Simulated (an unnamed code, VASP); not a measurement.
# Cr: VASP beside the unnamed code

INCAR

```
SYSTEM = Cr
PREC = Accurate
ENCUT = 520
EDIFF = 1E-6
ISMEAR = 0
SIGMA = 0.15
LREAL = .False.
LASPH = .True.
NELM = 100
ALGO = Fast
ISIF = 2
LWAVE = .False.
LCHARG = .False.
GGA = PE
NBANDS = 12
```

File KPOINTS:

```
regular mesh
0
Gamma
  22 22 22
  0 0 0
```

File POSCAR:

```
Cr
1.0
    0.0000000000      1.6928000000      1.9872000000
    1.6928000000      0.0000000000      1.9872000000
    1.6928000000      1.6928000000      0.0000000000
Cr
1
Direct
    0.0000000000      0.0000000000      0.0000000000
```

Input for the unnamed code:

```yaml
crystal:
  lattice:
    - [0.0, 1.6928, 1.9872]
    - [1.6928, 0.0, 1.9872]
    - [1.6928, 1.6928, 0.0]
  atoms:
    - { symbol: Cr, position: [0.0, 0.0, 0.0] }
basis:
  ecutwfc: 420
kpoints:
  mp_grid: { grid: [22, 22, 22] }
hamiltonian:
  xc: pbe
scf:
  occupations: { method: gaussian, width: 0.15 }
output:
  forces: true
  stress: true
  eigenvalues: true
```

Change from the starting cell: strain -0.080 along x and y, +0.080 along z, atoms carried along.

Alike in both runs: task single point; functional PBE; k mesh 22 × 22 × 22; occupations gaussian, width 0.15 eV; no spin polarisation.

```csv
,VASP,unnamed code
version,VASP 6.6.1,unnamed code
potentials or method,"VASP PAW PBE potentials, release 64 (Cr_pv)","scalar-relativistic, plane waves, PAW"
plane-wave cutoff (eV),520,420
valence electrons in the cell,12,14
```

|  | VASP | unnamed code | unnamed code less VASP |
| --- | --- | --- | --- |
| gap on the k mesh at the Fermi level (eV) | none | none | - |
| pressure (GPa) | 9.4 | 9.9 | +0.52 |
| largest component of the traceless stress (GPa) | 8.88 | 8.83 | -0.050 |

A gap of «none» marks a metal or a gap that the smearing closes. The two sets of potentials don't hold the same shells in valence.

Caveats: the run has no spin polarisation. Spin polarisation is off, so any magnetic state and its effect on volume and gap are missing.
